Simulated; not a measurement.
Crystal: TiS.

```
Ti S
1.0
     3.26717    0.00000    0.00000
    -1.63359    2.82945    0.00000
     0.00000    0.00000    3.21706
Ti S
1 1
Direct
  0.66667 0.33333 0.00000
  0.00000 0.00000 0.50000
```

The cell comes from a database or a generator and needn't be the stable form of this composition.

| Quantity | Value |
| --- | --- |
| Program | unnamed code |
| Task | relaxation of cell and atoms |
| Functional | PBEsol0 |
| Potentials or basis | built-in PAW |
| Cutoff | 420 eV (not typed: the program's choice for these potentials) |
| k mesh | 5 × 5 × 4 |
| Occupations | fermi-dirac, width 0.05 eV |
| Spin | no spin polarisation |

At the start: volume 14.87 Å³/atom.

Task: How do energy, volume and symmetry change on relaxing?

Result: It ends after 5 steps and the volume is 14.13 Å³/atom (-5.0 %); space group P-6m2 (No. 187, to 0.05 Å).

Step by step:
```tsv
step	energy change (eV)	largest force (eV/Å)	volume (Å³)
1	0.0000	0.0000	29.74
2	-0.0366	0.0000	28.23
3	-0.0381	0.0000	28.23
4	-0.0387	0.0000	28.26
5	-0.0384	0.0000	28.26
```

Final structure:
```cif
data_structure
_symmetry_space_group_name_H-M 'P 1'
_symmetry_Int_Tables_number 1
_cell_length_a 3.2102
_cell_length_b 3.2102
_cell_length_c 3.1661
_cell_angle_alpha 90.000
_cell_angle_beta 90.000
_cell_angle_gamma 120.000
_cell_volume 28.26
loop_
_atom_site_label
_atom_site_type_symbol
_atom_site_fract_x
_atom_site_fract_y
_atom_site_fract_z
_atom_site_occupancy
Ti1 Ti 0.66667 0.33333 0.00000 1
S1 S 0.00000 0.00000 0.50000 1
```

Caveat: the k mesh is coarse (spacing up to 0.49 Å⁻¹), so the values aren't converged, least of all with exact exchange; the plane-wave basis is chosen anew once the cell has moved, so the energies of steps on either side of that aren't comparable; the PAW data sets come from PBE, with cores solved anew for the run's functional, which leaves a small shift of forces and pressure.

Run time: the PBEsol0 cell relaxation behind this (2 atoms in its input) took 58 s of wall time on one NVIDIA H100 GPU, with 2 threads of AMD EPYC 7R13 (Zen 3). The host was shared, and the program was a development build.
